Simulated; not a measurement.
Set up this calculation, as the native input.

* Task: atomic charges
* Functional: r2SCAN
* Dispersion: rVV10
* Potentials or basis: built-in PAW
* Cutoff: 500 eV (not typed: the program's choice for these potentials)
* k mesh: 9 × 9 × 5
* Occupations: gaussian, width 0.1 eV
* Spin: collinear spin, ferromagnetic start
* Starting moments: [0.5, 0.0, 0.0] μB

TaS2:

```
Ta S
1.0
     3.35000    0.00000    0.00000
    -1.67500    2.90119    0.00000
     0.00000    0.00000    5.86000
Ta S
1 2
Direct
  0.00000 0.00000 0.00000
  0.66667 0.33333 0.75000
  0.33333 0.66667 0.25000
```

One way to write it, as run:

input.yaml

```yaml
crystal:
  lattice:
    - [3.35, 0.0, 0.0]
    - [-1.675, 2.9011851027, 0.0]
    - [0.0, 0.0, 5.86]
  atoms:
    - { symbol: Ta, position: [0.0, 0.0, 0.0], spin: 0.5 }
    - { symbol: S, position: [0.6666666667, 0.3333333333, 0.75] }
    - { symbol: S, position: [0.3333333333, 0.6666666667, 0.25] }
hamiltonian:
  xc: r2scan
  pseudopotentials: { kind: paw, core: large }
  dispersion: rvv10
magnetization:
  spin_polarized: true
kpoints:
  mp_grid: { grid: [9, 9, 5] }
scf:
  occupations: { method: gaussian, width: 0.1 }
output:
  forces: true
  stress: true
  eigenvalues: true
  bader: true
  populations: true
```

Potentials or basis: built-in PAW.

Command:

```console
$ dft run input.yaml --threads 2 --pin off --max-ram 5120MiB --backend cpu --events-out ev --progress --plain --runs-dir out
```

Results of the run:

The pressure is 6.6 GPa. The largest force is 1.055 eV/Å, the band gap on the k mesh is none (metal or under the smearing width) and the net moment is 0.00 μB per cell. The absolute moment is 0.00 μB per cell. The bader charges are Ta +1.97; S -0.99 e.

Caveat: the magnetic or orbital state may not be the lowest; the PAW data sets come from PBE, with cores solved anew for the run's functional, which leaves a small shift of forces and pressure; forces of over 1 eV/Å show positions far from the minimum, so gaps and moduli don't describe the material at rest; the starting moments weren't kept.

It took 39 s on 2 threads of AMD EPYC 7R43 64-Core Processor (Zen 3), with other jobs on the host, peak memory 0.76 GiB.
